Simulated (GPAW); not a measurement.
Runs of GPAW 26.7.0 on KBr. Symmetry: Fm-3m, No. 225, cubic system. The conventional cell has a = 6.600 Å, b = 6.600 Å, c = 6.600 Å, α = 90.00°, β = 90.00°, γ = 90.00°. Br (site symmetry m-3m) is surrounded by 6 K at 3.30 Å. K (site symmetry m-3m) is surrounded by 6 Br at 3.30 Å. 

| task | level | potentials or basis | cell | k mesh | cutoff (eV) | smearing | maxiter | optimizer | fmax | max steps | target pressure | other keys | gap on the mesh (eV) | pressure (GPa) |
| --- | --- | --- | --- | --- | --- | --- | --- | --- | --- | --- | --- | --- | --- | --- |
| single point | PBE | GPAW PAW data sets (gpaw-data 1.2.1), pw | as given | 7 × 7 × 7 | 600 | gaussian 0.03 eV | 150 | - | - | - | - | - | 4.44 | 0.7 |
| relaxation of cell and atoms | revPBE+D4 | the program's PAW data sets (release 1.2.1) made for this functional, pw | relaxed to 20 GPa | 7 × 7 × 7 | 600 | fermi-dirac 0.05 eV | 150 | LBFGS | 0.01 eV/Å | 40 | 20 GPa | - | 5.10 | 20.0 |
| single point | PBE | GPAW PAW data sets (gpaw-data 1.2.1), pw | as given | 7 × 7 × 7 | 600 | gaussian 0.019 eV | 150 | - | - | - | - | - | 4.44 | 0.7 |
| single point | PBE | GPAW PAW data sets (gpaw-data 1.2.1), pw | as given | 7 × 7 × 7 | 600 | gaussian 0.014 eV | 150 | - | - | - | - | - | 4.44 | 0.7 |
| one-shot levels on a semilocal density | r2SCAN | GPAW PAW data sets (gpaw-data 1.2.1), pw | as given | 4 × 4 × 4 | 450 | fermi-dirac 0.05 eV | 50 | - | - | - | - | several, not listed | (a) | - |

Alike in all rows: no spin polarisation.

**Question.** Fill in the values left out.

**Answer.** (a) 5.08.

Caveats: an odd mesh through Γ misses points on the zone boundary, where band edges often lie (some runs); the real-space grid changes only in steps as the cell moves (some runs); energy and the plain gap are those of the semilocal run (some runs); the hybrids' values are one shot on its orbitals and mesh (some runs); the PAW data sets were made with another functional, which shifts forces and pressure a little (some runs).

A k mesh can miss the band edges, and the runs leave out spin-orbit coupling on Br.

Run times: 5 timed runs behind this (inputs of 2 atoms) took 11 to 83 s of wall time each (median 11 s), on one thread of Intel Xeon Platinum 8488C (Sapphire Rapids). Of these: PBE single point (3 runs), 11 s each; revPBE+D4 cell relaxation, 76 s. Each time covers all that its run computed. The hosts were shared, so the times are rough.
